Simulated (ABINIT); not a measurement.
Runs of ABINIT 10.8.3 (patched build) on TaF3. It takes space group Pm-3m (No. 221, cubic). The conventional cell has a = 3.901 Å, b = 3.901 Å, c = 3.901 Å, α = 90.00°, β = 90.00°, γ = 90.00°. Ta (site symmetry m-3m) has 6 F at 1.95 Å as nearest neighbours. Around F (site symmetry 4/mmm) lie 2 Ta at 1.95 Å. 

| task | level | potentials or basis | cell | k mesh | cutoff (eV) | cell freedom (optcell) | optimiser (ionmov) | cutoff smearing ecutsm (Ha) | force stop (Ha/bohr) | bands in the sums | gap on the mesh (eV) | pressure (GPa) |
| --- | --- | --- | --- | --- | --- | --- | --- | --- | --- | --- | --- | --- |
| relaxation of cell and atoms | PBEsol | PseudoDojo NC SR PBEsol v0.4.1 standard | relaxed | 5 × 5 × 5 | 1143 | 2 | 2 | 0.5 | 2e-05 | - | none | 0.0 |
| single point | PBEsol | PseudoDojo NC SR PBEsol v0.4.1 standard | cell relaxed | 5 × 5 × 5 | 1143 | - | - | - | - | - | none | 0.0 |
| optical spectrum | PBEsol | PseudoDojo NC SR PBEsol v0.4.1 standard | as given | 8 × 8 × 8, shifted | 980 | - | - | - | - | 29 | - | 18.0 |
| single point | PBEsol | PseudoDojo NC SR PBEsol v0.4.1 standard | as given | 5 × 5 × 5 | 980 | - | - | - | - | - | none | 17.9 |
| single point | PBE | PseudoDojo NC SR PBE v0.4 stringent | as given | 5 × 5 × 5 | 1687 | - | - | - | - | - | none | (a) |
| single point | PBE | PseudoDojo NC SR PBE v0.4.1 standard | as given | 5 × 5 × 5 | 952 | - | - | - | - | - | none | - |

Alike in all rows: no spin polarisation; smearing fermi-dirac 0.05 eV.

Fill in the values left out.

(a) 24.4.

Caveats: so large a pressure means that the cell lies far from this level's equilibrium, or that cutoff or potentials fall short (some runs); the cutoff is short for stress, so the pressure is rough (some runs); the intraband (Drude) term is left out (some runs); spectra need much finer meshes, so this one isn't converged (some runs); independent-particle spectra lack excitons (some runs).

A k mesh can miss the band edges, and the runs leave out spin-orbit coupling on Ta.

A gap of «none» marks a metal or a gap under the smearing width.

The runs don't all hold the same shells in valence.

Run times: 6 timed runs behind this (inputs of 4 atoms) took 35 s to 10 min of wall time each (median 2.7 min), on one thread of Arm Neoverse V1 or Intel Xeon at 2.5 GHz (Skylake/Cascade Lake). For example: PBEsol single point (2 runs), 35 to 58 s each; PBE single point (2 runs), 37 s to 4.3 min each; PBEsol cell relaxation, 4.8 min. The times give a sense of scale, and aren't a controlled comparison. The hosts were shared with other jobs, which can slow a run.
